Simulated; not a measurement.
What moves the field gradients of Yb4Cl6O?

Cell of run 1: a structure deposited in the COD, atoms as given.

Space group P6_3mc (No. 186); a = 9.1460, c = 6.8940 Å, γ = 120.00°.

```csv
site,Wyckoff,site symmetry,x,y,z
Yb1,2b,3m.,0.3333,0.6667,0.4333
Yb3,6c,.m.,0.1966,0.8033,0.0000
Cl9,6c,.m.,0.4660,0.5340,0.7117
Cl15,6c,.m.,0.1380,0.8620,0.3885
O,2b,3m.,0.3333,0.6667,0.1076
```

One atom of each set is listed.

Relaxed positions (PBE, cell held):

Yb1 (0.3333, 0.6667, 0.4338)
Yb3 (0.1981, 0.8019, 0.0006)
Cl9 (0.4634, 0.5366, 0.7131)
Cl15 (0.1391, 0.8609, 0.3858)
O (0.3333, 0.6667, 0.1091)

All runs are DFT with the program (plane waves and PAW, scalar-relativistic unless spin–orbit coupling is named, Γ-centred meshes, Fermi–Dirac smearing where given) in this cell.

Run 1: PBE, atoms as given; 420 eV, 3×3×3 k-points, smearing 0.02 eV.
Run 2: PBE, atoms relaxed; 420 eV, 3×3×3 k-points, smearing 0.02 eV.
Run 3: r2SCAN, at the relaxed atoms; 500 eV, 3×3×3 k-points, smearing 0.02 eV.
Run 4: PBE with spin–orbit coupling, at the relaxed atoms; 420 eV, 3×3×3 k-points, smearing 0.02 eV.

```json
{"run": "1", "Yb1 V_zz (η)": "-29.3 (0.00)", "Yb3 V_zz (η)": "-22.0 (0.14)", "Cl9 V_zz (η)": "2.25 (0.02)", "Cl15 V_zz (η)": "-2.30 (0.05)"}
{"run": "2", "Yb1 V_zz (η)": "-30.1 (0.00)", "Yb3 V_zz (η)": "-21.5 (0.29)", "Cl9 V_zz (η)": "2.55 (0.01)", "Cl15 V_zz (η)": "-2.22 (0.03)"}
{"run": "3", "Yb1 V_zz (η)": "-31.1 (0.00)", "Yb3 V_zz (η)": "-22.2 (0.30)", "Cl9 V_zz (η)": "2.45 (0.00)", "Cl15 V_zz (η)": "-1.89 (0.10)"}
{"run": "4", "Yb1 V_zz (η)": "?", "Yb3 V_zz (η)": "?", "Cl9 V_zz (η)": "?", "Cl15 V_zz (η)": "?"}
```

V_zz in 10²¹ V/m²; 4 of the 5 sets of like atoms are followed.

Problem. Estimate the row of run 4.

Solution. Yb1: -30.2 (0.00); Yb3: -21.4 (0.30); Cl9: 2.59 (0.02); Cl15: -2.29 (0.04). It lies nearest to run 2, from whose tensors on these sites it differs by 0.11 at most (largest principal value of the difference, on Yb3). Taken one at a time, the positions of the atoms (as given or relaxed) move the tensors on these sites by up to 1.85 (largest principal value of the change, on Yb3), the functional (r2SCAN with its higher cutoff) by 0.94 (Yb1), spin–orbit coupling by 0.11 (Yb3). Without a gap such differences can lie within the error of the k-mesh, so this order isn't firm.

Semilocal functionals can leave a metal where correlation in the d or f shell opens a gap in the real compound, and that would change the values at and beside Yb. In runs 1, 2 the gap is small for the k-mesh or the smearing, and small gradients can still move by 0.1 × 10²¹ V/m² or more. In run 4 there is no gap above 0.1 eV, so the gradients can move by 10 % or more with the k-mesh.

Time and hardware: 4 timed runs behind this (inputs of 22 atoms) needed 54 s to 17 min of wall time each, on one thread of Intel Xeon 6975P-C (Granite Rapids). Launch command: `dft run input.yaml --threads 1 --pin off --max-ram 3072MiB --backend cpu --events-out ev --progress --plain --runs-dir out`. The hosts were shared with other jobs. The program was a development build.
